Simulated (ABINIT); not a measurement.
Input of an ABINIT 10.8.3 (patched build) run:

run.abi

```
# Datasets: one volume each
ndtset 7
getwfk -1
scalecart1 3*0.9795861087
scalecart2 3*0.9864848297
scalecart3 3*0.9932883884
scalecart4 3*1.0000000000
scalecart5 3*1.0066227096
scalecart6 3*1.0131594038
scalecart7 3*1.0196128224

# Pseudopotentials
pp_dirpath "./"
pseudos "Hg.GGA_PBE-JTH.xml, S.GGA_PBE-JTH.xml"

# Structure
acell 3.9467377124 3.9467377124 3.9467377124 Angstrom
rprim
     0.0000000000     0.7071067812     0.7071067812
     0.7071067812     0.0000000000     0.7071067812
     0.7071067812     0.7071067812     0.0000000000
ntypat 2
znucl 80 16
natom 2
typat 1 2
xred
     0.0000000000     0.0000000000     0.0000000000
     0.5000000000     0.5000000000     0.5000000000

# Plane-wave basis
ecut 20.0
pawecutdg 40.0

# k points
kptopt 1
ngkpt 8 8 8
nshiftk 1
shiftk 0.0 0.0 0.0

# Exchange and correlation
ixc -106132

# Bands and occupations
nband 13
occopt 3
tsmear 0.05 eV

# SCF cycle
nstep 100
tolvrs 1.0e-9

# Output
iomode 3
prtwf 1
prtden 0
prteig 0
prtebands 0
```

Potentials or basis: JTH PAW PBE v2.0.

Launch:

```bash
$ abinit run.abi > log 2>&1
```

(1) Estimate the pressure derivative of the bulk modulus.

(2) What does it give for the equilibrium volume?

(3) What does it give for the bulk modulus?

Results:

(1) 5.1.

(2) 21.81 Å³/atom.

(3) 66 GPa.

Caveat: pressures at fixed basis lie under the slope of the energies; the PAW data sets were made with another functional, which shifts forces and pressure a little.

Run time: the BP86 equation of state behind this (2 atoms in its input) took 3.9 min (wall time) on one thread of Arm Neoverse N1. The host was shared with other jobs, which can slow a run.
